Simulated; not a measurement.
Ba2HfO4 (I4/mmm) from a database structure, relaxed with r2SCAN. It is tetragonal, I4/mmm (No. 139); conventional cell a = 4.167 Å, c = 13.481 Å, 16.72 Å³ an atom. Ba has 9 O at 2.65–2.95 Å; Hf has 6 O at 2.08–2.10 Å; O has 2 Hf at 2.08 Å and 4 Ba at 2.88 Å; O has 1 Hf at 2.10 Å and 5 Ba at 2.65–2.95 Å.

The questions ask for values computed with a PAW code on this geometry. The values are computed, non-magnetic, and not measurements.

Given (8×8×8 mesh): r2SCAN gives an indirect gap of 3.84 eV, from k = (-0.135, 0.130, 0.135) to M; the least direct gap is 4.04 eV at M.

Q: What does PBE+SOC give for the gap (8×8×8 mesh)?

A: The PBE+SOC gap is indirect, 3.45 eV (k = (-0.135, 0.130, 0.135) to M), below the direct gap of 3.58 eV at M. Spin-orbit coupling itself accounts for -0.01 eV. The gap differs by -0.39 eV from r2SCAN's.

Q: Estimate the gap with PBE0 on 6×6×6.

A: The PBE0 gap is indirect, 5.59 eV (k = (-0.135, 0.130, 0.135) to M), below the direct gap of 5.78 eV at M. The gap differs by +1.75 eV from r2SCAN's.

Q: Order these levels by the gap that they give, smallest first.
A. PBE
B. PBE0
C. HSE06
D. r2SCAN

A: A (3.45 eV), D (3.84 eV), C (4.85 eV), B (5.59 eV).

Only the levels marked +SOC include spin-orbit coupling.

Where an edge lies off the special points, it is a point of the mesh or the k point where a search put PBE's edge or least direct gap, reused for the other functionals, whose own edges may lie a little apart.

Coordinates of k points refer to the reciprocal vectors of the primitive cell of the runs.

Time and hardware: 7 timed runs behind this (inputs of 7 atoms) needed 8.5 s to 7.4 min of wall time each (median 54 s), on 4 threads of Arm Neoverse V2. Of these: PBE band structure, 8.5 s; r2SCAN single point, 16 s; PBE relaxation, 45 s; r2SCAN relaxation, 70 s; HSE06 single point, 7.3 min; PBE0 single point, 7.4 min. Each time covers all that its run computed. The hosts were shared, so the times are rough. The program was a development build.
